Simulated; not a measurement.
Before relaxation, 1 AsH3 a cell, tilted, over a bridge C-Si site (SiC, F-43m (No. 216), (1 1 1) face):

```xyz
28
Lattice="6.1500 0.0000 0.0000 -3.0750 5.3261 0.0000 0.0000 0.0000 25.7462" Properties=species:S:1:pos:R:3 pbc="T T T"
C     3.0750    0.0000    8.0000
C     1.5375    2.6630    8.0000
C     0.0000    0.0000    8.0000
C    -1.5375    2.6630    8.0000
Si   -1.5375    4.4384    8.6277
Si    0.0000    1.7754    8.6277
Si    1.5375    4.4384    8.6277
Si    3.0750    1.7754    8.6277
C     1.5375    4.4384   10.5107
C     3.0750    1.7754   10.5107
C    -1.5375    4.4384   10.5107
C     0.0000    1.7754   10.5107
Si    0.0000    3.5507   11.0928
Si    1.5375    0.8877   11.0928
Si    3.0750    3.5507   11.0928
Si    4.6125    0.8877   11.0928
C     3.0750    3.5507   13.0602
C     4.6125    0.8877   13.0602
C     0.0000    3.5507   13.0602
C     1.5375    0.8877   13.0602
Si    1.5375    2.6630   13.5781
Si    3.0750    0.0000   13.5781
Si   -1.5375    2.6630   13.5781
Si    0.0000    0.0000   13.5781
As    4.3201    5.1137   16.3306
H     5.1772    3.8144   16.1797
H     3.8500    4.7059   17.7652
H     3.0750    4.4384   15.6681
```

These are results of DFT PBE+D3(BJ), scalar-relativistic, plane waves, PAW, not measurements. Plane waves to 420 eV, a k mesh through Γ of 3×3×1 on the computed 28-atom cell and Gaussian smearing (0.05 eV); no spin polarisation. A dipole correction removes the field between periodic images along c.

Atoms 1, 2, 3, 4, 5, 6, 7, 8, 9, 10, 11, 12 (counted from 1) are held. The cell is fixed. Force threshold 0.04 eV/Å.

(1) Where does it end?

The end is the local minimum or symmetric point that this start leads to. The slab is only 5.6 Å thick, so the energy isn't converged with thickness.

Results:

(1) The energy falls by 4.453 eV in 68 steps, to:

```
CELL_PARAMETERS angstrom
6.15000 0.00000 0.00000
-3.07500 5.32606 0.00000
0.00000 0.00000 25.74624
ATOMIC_POSITIONS crystal
C 0.50000 0.00000 0.31073
C 0.50000 0.50000 0.31073
C 0.00000 0.00000 0.31073
C 0.00000 0.50000 0.31073
Si 0.16667 0.83333 0.33510
Si 0.16667 0.33333 0.33510
Si 0.66667 0.83333 0.33510
Si 0.66667 0.33333 0.33510
C 0.66667 0.83333 0.40824
C 0.66667 0.33333 0.40824
C 0.16667 0.83333 0.40824
C 0.16667 0.33333 0.40824
Si 0.33277 0.66751 0.43240
Si 0.33440 0.16880 0.43047
Si 0.83474 0.66751 0.43240
Si 0.83152 0.16303 0.43397
C 0.83879 0.66682 0.50594
C 0.82660 0.15315 0.51053
C 0.32806 0.66682 0.50594
C 0.34051 0.18097 0.50200
Si 0.50502 0.51002 0.52829
Si 0.48058 0.99830 0.53119
Si 0.99576 0.49149 0.53088
Si 0.01778 0.99830 0.53119
As 0.26577 0.03132 0.61092
H 0.98937 0.47871 0.58855
H 0.13156 0.76263 0.63196
H 0.51039 0.52079 0.58636
```

Cost: 1 run of about 77 core-minutes, on Arm Neoverse V1 (shared hosts).